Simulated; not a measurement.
In3Pt2:

```
CELL_PARAMETERS angstrom
4.57226 0.00000 0.00000
-2.28613 3.95969 0.00000
0.00000 0.00000 5.57638
ATOMIC_POSITIONS crystal
Pt 0.33333 0.66667 0.16283
Pt 0.66667 0.33333 0.83717
In 0.33333 0.66667 0.65033
In 0.66667 0.33333 0.34967
In 0.00000 0.00000 0.00000
```

The cell comes from a database or a generator and needn't be the stable form of this composition.

```yaml
Program: an electronic-structure code
Task: single point
Functional: PBE
Potentials_or_basis: built-in PAW
Cutoff: "420 eV (not typed: the program's choice for these potentials)"
k_mesh: 7 × 7 × 5
Occupations: fermi-dirac, width 0.05 eV
Spin: no spin polarisation
```

On this cell: pressure 3.3 GPa; largest force 0.009 eV/Å; band gap on the k mesh none (metal or under the smearing width).

The same run follows on a disturbed copy (atoms moved at random, drawn with an rms of 0.05 Å):

```
CELL_PARAMETERS angstrom
4.57226 0.00000 0.00000
-2.28613 3.95969 0.00000
0.00000 0.00000 5.57638
ATOMIC_POSITIONS crystal
Pt 0.32607 0.66211 0.16557
Pt 0.66785 0.34392 0.83964
In 0.33133 0.67285 0.66047
In 0.66650 0.32845 0.35173
In 0.00732 0.01294 0.99477
```

What changes?

The energy (extrapolated to zero smearing) moves by +6.0 meV/atom; pressure 3.6 GPa; largest force 0.478 eV/Å; band gap on the k mesh none (metal or under the smearing width).

Forces on the atoms (eV/Å):
```
Pt   0.153  0.219  0.255
Pt   0.058  0.026  0.002
In   0.094  0.052 -0.463
In  -0.122  0.107  0.028
In  -0.183 -0.404  0.178
```

Stress tensor (GPa, compression positive):
```
 3.62  0.27 -0.15
 0.27  4.12  0.15
-0.15  0.15  3.03
```

Of two timed runs behind this (PBE single point; inputs of 5 atoms), the shorter took 4 s of wall time and the longer 25 s, on 2 threads of Arm Neoverse V1. Launch command: `dft run input.yaml --threads 2 --pin off --max-ram 5120MiB --backend cpu --events-out ev --progress --plain --runs-dir out`. The hosts were shared, and the program was a development build.
